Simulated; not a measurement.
The system is MnS.

```
Mn S
1.0
     0.00000    2.60450    2.60450
     2.60450    0.00000    2.60450
     2.60450    2.60450    0.00000
Mn S
1 1
Direct
  0.00000 0.00000 0.00000
  0.50000 0.50000 0.50000
```

* Program: an electronic-structure code
* Task: relaxation of cell and atoms
* Functional: LDA
* Potentials or basis: built-in PAW
* Cutoff: 420 eV (not typed: the program's choice for these potentials)
* k mesh: 9 × 9 × 9
* Occupations: fermi-dirac, width 0.05 eV
* Spin: collinear spin, ferromagnetic start
* Starting moments: [4.0, 0.0] μB

At the start: volume 17.67 Å³/atom.

Q: Where does the relaxation end?

A: It ends after 7 steps and the volume is 13.87 Å³/atom (-21.5 %); space group Fm-3m (No. 225, to 0.05 Å); moment 3.63 μB per cell.

Step by step:
| step | energy change (eV) | largest force (eV/Å) | volume (Å³) |
| --- | --- | --- | --- |
| 1 | 0.0000 | 0.0000 | 35.33 |
| 2 | -0.2739 | 0.0000 | 30.97 |
| 3 | -0.3374 | 0.0000 | 26.48 |
| 4 | -0.3538 | 0.0000 | 27.94 |
| 5 | -0.3542 | 0.0000 | 27.78 |
| 6 | -0.3542 | 0.0000 | 27.73 |
| 7 | -0.3531 | 0.0000 | 27.73 |

Final structure:
```cif
data_structure
_symmetry_space_group_name_H-M 'P 1'
_symmetry_Int_Tables_number 1
_cell_length_a 3.3976
_cell_length_b 3.3976
_cell_length_c 3.3976
_cell_angle_alpha 60.000
_cell_angle_beta 60.000
_cell_angle_gamma 60.000
_cell_volume 27.73
loop_
_atom_site_label
_atom_site_type_symbol
_atom_site_fract_x
_atom_site_fract_y
_atom_site_fract_z
_atom_site_occupancy
Mn1 Mn 0.00000 0.00000 0.00000 1
S1 S 0.50000 0.50000 0.50000 1
```

Caveat: the volume moved by over 15 %; the plane-wave basis is chosen anew once the cell has moved, so the energies of steps on either side of that aren't comparable; the volume moved by -22 % from the deposited cell, more than functionals usually miss; a cell with one magnetic atom can't hold antiferromagnetic order, which such compounds often take; the PAW data sets come from PBE, with cores solved anew for the run's functional, which leaves a small shift of forces and pressure.

The LDA cell relaxation behind this (2 atoms in its input) needed 11 s on 2 threads of Arm Neoverse V1, with a peak memory of 0.32 GiB. Command: `dft run input.yaml --threads 2 --pin off --max-ram 5632MiB --backend cpu --events-out ev --progress --plain --runs-dir out`. The host was shared, so the time is rough. The program was a development build.
